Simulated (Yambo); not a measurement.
# AlP (F-43m) in Yambo: notebook

One crystal, AlP, is run at these levels: PBEsol; tasks: G0W0 quasiparticle levels, Hartree-Fock levels.

All numbers are computed with Yambo 5.3.0; they aren't measurements. Logs are shortened: lines on timing, memory, paths and dates and some standing lists are left out, and cuts for length are marked.

**What was measured.**

A printed reference work, data compilation reports, for a bulk crystal of AlP at 4.2 K: band gap 2.505 eV (indirect).

How close the calculation comes is told below.

## 1. The structure

It takes space group F-43m (No. 216, cubic). The conventional cell has a = 5.451 Å, b = 5.451 Å, c = 5.451 Å, α = 90.00°, β = 90.00°, γ = 90.00°. P (site symmetry -43m) is surrounded by 4 Al at 2.36 Å. Al (site symmetry -43m) has 4 P at 2.36 Å as nearest neighbours.

## 2. G0W0 quasiparticle levels, PBEsol

Contents of g0w00.in:

```
gw0
dyson
el_el_corr
rim_cut
HF_and_locXC
ppa
em1d
RandQpts= 1000000
RandGvec= 50 RL
EXXRLvcs= 44 Ry
VXCRLvcs= 44 Ry
Chimod= "HARTREE"
% BndsRnXp
 1 | 154 |
%
NGsBlkXp= 8 Ry
% LongDrXp
 1 | 1 | 1 |
%
PPAPntXp= 27.21138 eV
% GbndRnge
 1 | 154 |
%
GTermKind= "BG"
DysSolver= "n"
ExtendOut
% QPkrange
 1 | 1 | 4 | 5 |
 13 | 13 | 4 | 5 |
%
```

Contents of scf.in:

```
&CONTROL
  calculation = 'scf'
  prefix = 'pwscf'
  outdir = './tmp'
  pseudo_dir = './pseudo'
/
&SYSTEM
  ibrav = 0
  nat = 2
  ntyp = 2
  ecutwfc = 44
  nbnd = 9
  occupations = 'smearing'
  smearing = 'fd'
  degauss = 0.00367493
  force_symmorphic = .true.
/
&ELECTRONS
  conv_thr = 4d-10
  electron_maxstep = 120
  mixing_beta = 0.5
/
ATOMIC_SPECIES
P     30.9738 P.upf
Al    26.9815 Al.upf
CELL_PARAMETERS bohr
   0.0000000000    5.1504485527    5.1504485527
   5.1504485527    0.0000000000    5.1504485527
   5.1504485527    5.1504485527    0.0000000000
ATOMIC_POSITIONS bohr
P      7.7256728290    7.7256728290    7.7256728290
Al     0.0000000000    0.0000000000    0.0000000000
K_POINTS automatic
8 8 8 0 0 0
```

Contents of nscf.in:

```
&CONTROL
  calculation = 'nscf'
  prefix = 'pwscf'
  outdir = './tmp'
  pseudo_dir = './pseudo'
/
&SYSTEM
  ibrav = 0
  nat = 2
  ntyp = 2
  ecutwfc = 44
  nbnd = 154
  occupations = 'fixed'
  force_symmorphic = .true.
/
&ELECTRONS
  conv_thr = 1d-08
  diago_full_acc = .true.
  diago_thr_init = 1d-06
/
ATOMIC_SPECIES
P     30.9738 P.upf
Al    26.9815 Al.upf
CELL_PARAMETERS bohr
   0.0000000000    5.1504485527    5.1504485527
   5.1504485527    0.0000000000    5.1504485527
   5.1504485527    5.1504485527    0.0000000000
ATOMIC_POSITIONS bohr
P      7.7256728290    7.7256728290    7.7256728290
Al     0.0000000000    0.0000000000    0.0000000000
K_POINTS automatic
6 6 6 0 0 0
```

Potentials or basis: PseudoDojo 0.4.1 SR PBEsol standard.

Started as:

```sh
> OMP_NUM_THREADS=1 pw.x -in scf.in > scf.out
> OMP_NUM_THREADS=1 pw.x -in nscf.in > nscf.out
> cd tmp/pwscf.save; p2y; mv SAVE ../..; cd ../..
> OMP_NUM_THREADS=1 yambo
> OMP_NUM_THREADS=1 yambo -F g0w00.in -J g0w00 -C g0w00_out
```

Yambo's report:

```text
[... sections 02.01 to 02.04 as in the set-up run ...]

  [02.05] Energies & Occupations
  ==============================

  [X] === General ===
  [X] Electronic Temperature                        :  0.000000  0.000000 [eV K]
  [X] Bosonic    Temperature                        :  0.000000  0.000000 [eV K]
  [X] Finite Temperature mode                       : no
  [X] El. density                                   :  0.19757E+24 [cm-3]
  [X] Fermi Level                                   :  5.024797 [eV]

  [X] === Gaps and Widths ===
  [X] Conduction Band Min                           :  1.425586 [eV]
  [X] Valence Band Max                              :  0.000000 [eV]
  [X] Filled Bands                                  :   4
  [X] Empty Bands                                   :    5  154
  [X] Direct Gap                                    :  3.214669 [eV]
  [X] Direct Gap localized at k                     :  1
  [X] Indirect Gap                                  :  1.425586 [eV]
  [X] Indirect Gap between kpts                     :   1  13
  [X] Last valence band width                       :  2.729203 [eV]
  [X] 1st conduction band width                     :  2.868201 [eV]

 [03] Transferred momenta grid and indexing
 ==========================================

 IBZ Q-points                                      :  16
 BZ  Q-points                                      :  216

 K/Q-points units:
 rlu = crystal or reduced units; cc = cartesian coordinates; iku = interal k-units

 Q [ 1]         [rlu]:  0.000000  0.000000  0.000000
 Q [ 2]         [rlu]:  0.73490E-19  0.73490E-19  0.16667
 Q [ 3]         [rlu]:  0.14698E-18  0.14698E-18  0.33333
 Q [ 4]         [rlu]: -0.12730E-16 -0.12730E-16 -0.50000
 Q [ 5]         [rlu]:  0.26707E-17  0.16667      0.16667
 Q [ 6]         [rlu]: -0.49303E-17  0.16667      0.33333
 Q [ 7]         [rlu]: -0.32612E-16  0.16667      0.50000
 Q [ 8]         [rlu]: -0.12730E-16  0.16667     -0.33333
 Q [ 9]         [rlu]: -0.14698E-18  0.16667     -0.16667
 Q [10]         [rlu]:  0.53413E-17  0.33333      0.33333
 Q [11]         [rlu]:  0.25754E-17  0.33333      0.50000
 Q [12]         [rlu]: -0.10302E-16  0.33333     -0.33333
 Q [13]         [rlu]: -0.80120E-17 -0.50000     -0.50000
 Q [14]         [rlu]:  0.166667  0.333333  0.500000
 Q [15]         [rlu]:  0.166667  0.333333 -0.333333
 Q [16]         [rlu]:  0.166667 -0.500000 -0.333333

 [04] Coloumb potential Random Integration (RIM)
 ===============================================

  [04.01] RIM initialization
  ==========================

  * Diagonal components only detected *

  8 x (sBL volume)        :  0.033621 [a.u.]
  sBZ random points       :  1000000
  Points outside the sBZ  :   7996195
  RL volume               :  0.907767 [a.u.]
  Integrated volume       :  0.908199 [a.u.]

  [04.02] RIM integrals
  =====================

  Gamma point sphere radius             :  0.058545 [a.u.]
  Points outside the sphere             :   799659
  [Int_sBZ(q=0) 1/q^2]*(Vol_sBZ)^(-1/3) =:  7.764404
                                 should be <:  7.795600
  [WR./g0w00//ndb.RIM]------------------------------------------------------------
   Brillouin Zone Q/K grids (IBZ/BZ)                :   16  216   16  216
   Coulomb cutoff potential                         : none
   Coulombian RL components                         :   51
   Coulombian diagonal components                   : yes
   RIM random points                                :  1000000
   RIM  RL volume             [a.u.]                :  0.908199
   Real RL volume             [a.u.]                :  0.907767
   Eps^-1 reference component                       : 0
   Eps^-1 components                                :  0.000000  0.000000  0.000000
   RIM anysotropy factor                            :  0.000000

  Summary of Coulomb integrals for non-metallic bands |Q|[au] RIM/Bare

  Q [1] 0.100000E-4 0.995998 * Q [2] 0.176082 1.064955
  Q [5] 0.203322 1.063898 * Q [9] 0.287540 1.026684
  Q [6] 0.337171 1.019411 * Q [3] 0.352163 1.016875
  Q [10] 0.406643 1.013693 * Q [8] 0.443129 1.011233
  Q [14] 0.454641 1.010526 * Q [7] 0.498034 1.008771
  Q [11] 0.528245 1.008024 * Q [4] 0.528245 1.007943
  Q [12] 0.575080 1.006889 * Q [15] 0.601433 1.006278
  Q [13] 0.609965 1.006111 * Q [16] 0.642959 1.005434

 [05] Dipoles
 ============

  [05.01] Setup: observables and procedures
  =========================================

[... 50 lines left out ...]
 [WR./g0w00//ndb.pp_fragment_2]--------------------------------------------------
  PPA Im  energy                                   :  27.21138 eV
 [X-CG] R(p) Tot o/o(of R):   24500  129600     100
 [X-CG] R(p) Tot o/o(of R):   14376  129600     100
 [X-CG] R(p) Tot o/o(of R):   22424  129600     100
 [X-CG] R(p) Tot o/o(of R):   38284  129600     100
 [X-CG] R(p) Tot o/o(of R):   35690  129600     100
 [X-CG] R(p) Tot o/o(of R):   34121  129600     100
 [X-CG] R(p) Tot o/o(of R):   31267  129600     100
 [X-CG] R(p) Tot o/o(of R):   21901  129600     100
 [X-CG] R(p) Tot o/o(of R):   35773  129600     100
 [X-CG] R(p) Tot o/o(of R):   29544  129600     100
 [X-CG] R(p) Tot o/o(of R):   13863  129600     100
 [X-CG] R(p) Tot o/o(of R):   37993  129600     100
 [X-CG] R(p) Tot o/o(of R):   37315  129600     100
 [X-CG] R(p) Tot o/o(of R):   30251  129600     100

 [07] Local Exchange-Correlation + Non-Local Fock
 ================================================

 [VXC] Plane waves :  1411
 [EXS] Plane waves :  1411

 QP @ state[ 1 ] K range:  1  1
 QP @ state[ 1 ] b range:   4   5
 QP @ state[ 2 ] K range:  13  13
 QP @ state[ 2 ] b range:   4   5

 [xc] Functional : Perdew, Burke & Ernzerhof SOL(X)+Perdew, Burke & Ernzerhof SOL(C)
 [xc] LIBXC used to calculate xc functional
  PP Number of Atomic Species                      :  2
  NLCC RL compoments                               :  10849
  PP Number of Atomic Species                      :  2
  NLCC RL compoments                               :  10849
 [WR./g0w00//ndb.HF_and_locXC]---------------------------------------------------
  Brillouin Zone Q/K grids (IBZ/BZ)                :   16  216   16  216
  RL vectors                                       :  1837 [WF]
  Fragmentation                                    : no
  Electronic Temperature                           :  0.000000 [K]
  Bosonic    Temperature                           :  0.000000 [K]
  Green`s function   wavefunctions                 : Perdew, Burke & Ernzerhof SOL(X)+Perdew, Burke & Ernzerhof SOL(C)
  Total number of QP states                        :   4
  Exchange RL vectors                              :  1411
  Exchange summation bands                         :   4
  RIM RL components                                :   51
  RIM random points                                :  1000000

 [xc] E_xc :  -2.479575 [Ha]
      E_xc :  -4.959149 [Ry]

  Local XC kind (lXC) : Perdew, Burke & Ernzerhof SOL(X)+Perdew, Burke & Ernzerhof SOL(C)
  Non-Local XC kind (nlXC) : Hartree-Fock

  Corrections @ K [1] :  [eV]
 <4|nlXC|4> = -13.95176  0.11965E-16 <4|lXC|4> = -11.79212  0.000000
 <5|nlXC|5> = -5.739982 -0.42697E-18 <5|lXC|5> = -10.11681  0.000000

  Corrections @ K [13] :  [eV]
 <4|nlXC|4> = -13.93850  0.61563E-17 <4|lXC|4> = -10.90697  0.18882E-15
 <5|nlXC|5> = -4.723336  0.24474E-17 <5|lXC|5> = -8.453800 -0.14751E-16

 [08] Dyson equation: Newton solver
 ==================================

 [WARNING] Response block size in GW reduced to 137     RL (4464    mHa)

  [08.01] G0W0 (W PPA)
  ====================

  [  GW  ] Bands range     :    1  154
  [GW/PPA] G damping       :  0.100000 [eV]

  QP @ state[ 1 ] K range:  1  1
  QP @ state[ 1 ] b range:   4   5
  QP @ state[ 2 ] K range:  13  13
  QP @ state[ 2 ] b range:   4   5
[... 51 lines left out ...]
   :: Time ordering fails/rest    :  0.500307
   :: Mean rel dev of PP cond     :  0.218974
   Current Q-pt index             :  14
   :: PP condition fails/total    :  0.225691
   :: Time ordering fails/rest    :  0.499966
   :: Mean rel dev of PP cond     :  0.225691
   Current Q-pt index             :  15
   :: PP condition fails/total    :  0.226224
   :: Time ordering fails/rest    :  0.499346
   :: Mean rel dev of PP cond     :  0.226227
   Current Q-pt index             :  16
   :: PP condition fails/total    :  0.222068
   :: Time ordering fails/rest    :  0.500240
   :: Mean rel dev of PP cond     :  0.222071

  [08.02] QP properties and I/O
  =============================

  Legend (energies in eV)
  - B  : Band       - Eo  : bare energy
  - E  : QP energy  - Z   : Renormalization factor
  - So : Sc(Eo)     - S   : Sc(E)
  - dSp: Sc derivative precision

  - lXC: Local XC (Perdew, Burke & Ernzerhof SOL(X)+Perdew, Burke & Ernzerhof SOL(C))
  -nlXC: non-Local XC (Hartree-Fock)

  QP [eV] @ K [1] (iku):  0.000000  0.000000  0.000000
   B=4 Eo=  0.00 E= -0.89 E-Eo= -0.89 Re(Z)=0.77 Im(Z)=-0.163240E-2 nlXC= -13.9518 lXC= -11.7921 So=  1.00394
   B=5 Eo=  3.21 E=  3.31 E-Eo=  0.10 Re(Z)=0.78 Im(Z)=-0.157496E-2 nlXC= -5.73998 lXC= -10.1168 So= -4.25384

  QP [eV] @ K [13] (iku): -0.500000  0.000000  0.000000
   B=4 Eo= -2.14 E= -3.10 E-Eo= -0.96 Re(Z)=0.76 Im(Z)=-0.109825E-2 nlXC= -13.9385 lXC= -10.9070 So=  1.76998
   B=5 Eo=  1.43 E=  1.49 E-Eo=  0.07 Re(Z)=0.80 Im(Z)=-0.154008E-2 nlXC= -4.72334 lXC= -8.45380 So= -3.64451

  [WR./g0w00//ndb.QP]-------------------------------------------------------------
   Lattice constants                                :  5.150449  5.150449  5.150449
   Coulomb cutoff potential                         : none
   Electronic Temperature                           :  0.000000 [K]
   Bosonic    Temperature                           :  0.000000 [K]
   Green`s function   energies                      : Perdew, Burke & Ernzerhof SOL(X)+Perdew, Burke & Ernzerhof SOL(C)
   wavefunctions                                    : Perdew, Burke & Ernzerhof SOL(X)+Perdew, Burke & Ernzerhof SOL(C)
   PPA    diel. fun.  energies                      : Perdew, Burke & Ernzerhof SOL(X)+Perdew, Burke & Ernzerhof SOL(C)
   wavefunctions                                    : Perdew, Burke & Ernzerhof SOL(X)+Perdew, Burke & Ernzerhof SOL(C)
   QP tot states                                    :   4
   GW solver                                        : Newton
   GW approximation                                 : PPA
   PPA imaginary Energy                             :  27.21138 ev
   RIM G`s                                          :   51
   RIM random pts                                   :  1000000
   dS/dw steps                                      :  2
   dS/dw step                                       :  0.100000 ev
   X G`s                                            :  137 used
   X G`s                                            :  137 disk
   X bands                                          :    1  154
   X poles                                          :  100.0000 o/o
   X e/h E range                                    : -1.000000 -1.000000 ev
   X Hxc Kernel                                     : HARTREE
   X BZ energy Double Grid                          : no
   X Optical Averaged directions                    : none
   Sc/G bands                                       :    1  154
   Sc/G damping                                     :  0.100000 ev
   Sc bands terminator                              : yes
   Sc terminator kind                               : BG
   Sc Terminator pole                               :  40.81708
   Sx RL components                                 :  1411

   QP @ state[ 1 ] K range                          :  1  1
   QP @ state[ 1 ] b range                          :   4   5
   QP @ state[ 2 ] K range                          :  13  13
   QP @ state[ 2 ] b range                          :   4   5
   GF energies kind                                 : Perdew, Burke & Ernzerhof SOL(X)+Perdew, Burke & Ernzerhof SOL(C)
   GF WF`s kind                                     : Perdew, Burke & Ernzerhof SOL(X)+Perdew, Burke & Ernzerhof SOL(C)
   Xs energies kind                                 : Perdew, Burke & Ernzerhof SOL(X)+Perdew, Burke & Ernzerhof SOL(C)
   Xs WF`s kind                                     : Perdew, Burke & Ernzerhof SOL(X)+Perdew, Burke & Ernzerhof SOL(C)
```

Wall time 19 min (1 thread of Intel Xeon at 2.50GHz (Skylake/Cascade Lake), shared host); peak memory 0.46 GiB.

Results:

```yaml
Band_gap_on_the_k_mesh_mean-field_level: 1.43 eV, indirect (least direct gap 3.21 eV)
Quasiparticle_gap: 2.39 eV
Least_direct_quasiparticle_gap: 4.20 eV
Quasiparticle_gap_at_Γ: 4.20 eV
Band_gap_of_the_same_states_before_the_correction: 1.43 eV
```

Quasiparticle terms (eV):
```csv
k point,band,Kohn-Sham level,Vxc,Σx,Σc,Z,result
"(0.000, 0.000, 0.000)",4,0.00,-11.79,-13.95,1.00,0.77,-0.89
"(0.000, 0.000, 0.000)",5,3.21,-10.12,-5.74,-4.25,0.78,3.31
"(0.000, -0.500, -0.500)",4,-2.14,-10.91,-13.94,1.77,0.76,-3.10
"(0.000, -0.500, -0.500)",5,1.43,-8.45,-4.72,-3.64,0.80,1.49
```

Caveat: this version prints the column dSc/dw multiplied by 27.2; the terminator is approximate in this version, by hundredths of an eV.

[end of part 1 of 2]
